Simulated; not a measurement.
## Choice of functional: SnP

```
Sn P
1.0
     0.00000    2.77934    2.77934
     2.77934    0.00000    2.77934
     2.77934    2.77934    0.00000
Sn P
1 1
Direct
  0.50000 0.50000 0.50000
  0.00000 0.00000 0.00000
```

Atom numbers follow the list: Sn1, P2.

Structure from Materials Project entry mp-475 (possibly hypothetical), not relaxed further.

Spin–orbit coupling is left out, though it moves levels of the heavy atoms by tenths of an eV or more.

One fixed cell is solved with several functionals by LAPW (all electrons), scalar-relativistically. A positive pressure means that the functional wants a larger cell.

Sampling and basis: a Γ-centred 10×10×10 k mesh, Fermi–Dirac smearing of 0.05 eV, basis error target 0.5 meV/atom, no spin polarisation.

```json
{"setting": "PBEsol", "P (GPa)": "?", "lowest level at Γ above −25 eV, from the valence-band top or, without a gap, the Fermi level (eV)": "-21.63"}
{"setting": "LDA", "P (GPa)": "-3.32", "lowest level at Γ above −25 eV, from the valence-band top or, without a gap, the Fermi level (eV)": "-21.56"}
{"setting": "r²SCAN", "P (GPa)": "?", "lowest level at Γ above −25 eV, from the valence-band top or, without a gap, the Fermi level (eV)": "-22.59"}
{"setting": "PBE", "P (GPa)": "1.48", "lowest level at Γ above −25 eV, from the valence-band top or, without a gap, the Fermi level (eV)": "-21.74"}
```

Problem. Give the missing entry: row "r²SCAN", column "P (GPa)".

Solution. -0.14.

Problem. Give the missing entry: row "PBEsol", column "P (GPa)".

Solution. -1.80.

Cost: 4 timed runs behind this (inputs of 2 atoms) took 11 to 15 s of wall time each, on one thread of AMD EPYC 7R43 (Zen 3) or Arm Neoverse V1. Launch command: `dft run input.yaml --threads 1 --pin off --max-ram 2048MiB --backend cpu --events-out ev --progress --plain --runs-dir out`. The hosts were shared, so the times are rough. The program was a development build.
